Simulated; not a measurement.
## Cs2GeCl6 (Fm-3m), zone-centre modes

The calculation used DFT PBEsol, scalar-relativistic, plane waves, PAW. Settings: plane waves to 420 eV, k-mesh 6×6×6 (Γ-centred), Gaussian smearing 0.05 eV. No spin polarisation.

Reference structure (relaxed at this level; it needn't be the usual structure):

```yaml
crystal:
  lattice:
    - [0.00000, 5.10844, 5.10844]
    - [5.10844, 0.00000, 5.10844]
    - [5.10844, 5.10844, 0.00000]
  atoms:
    - { symbol: Cs, position: [0.25000, 0.25000, 0.25000] }
    - { symbol: Cs, position: [0.75000, 0.75000, 0.75000] }
    - { symbol: Ge, position: [0.00000, 0.00000, 0.00000] }
    - { symbol: Cl, position: [0.77371, 0.22629, 0.22629] }
    - { symbol: Cl, position: [0.22629, 0.77371, 0.22629] }
    - { symbol: Cl, position: [0.22629, 0.77371, 0.77371] }
    - { symbol: Cl, position: [0.77371, 0.22629, 0.77371] }
    - { symbol: Cl, position: [0.22629, 0.22629, 0.77371] }
    - { symbol: Cl, position: [0.77371, 0.77371, 0.22629] }
```

Harmonic modes by finite displacements of 0.02 Å, without the LO–TO term.

(1) At this geometry, is the structure stable against these modes?

(2) List the wavenumbers in cm⁻¹.

Results:

(1) Yes: no mode is imaginary beyond 10 cm⁻¹, and only the three translations lie near zero.

(2) 0, 0, 0, 50, 50, 50, 62, 62, 62, 65, 65, 65, 130, 130, 130, 183, 183, 183, 197, 197, 197, 216, 216, 295, 295, 295, 295.

Cost: 1 run of about 1.6 core-minutes, on Intel Xeon 6975P-C (Granite Rapids) (shared hosts).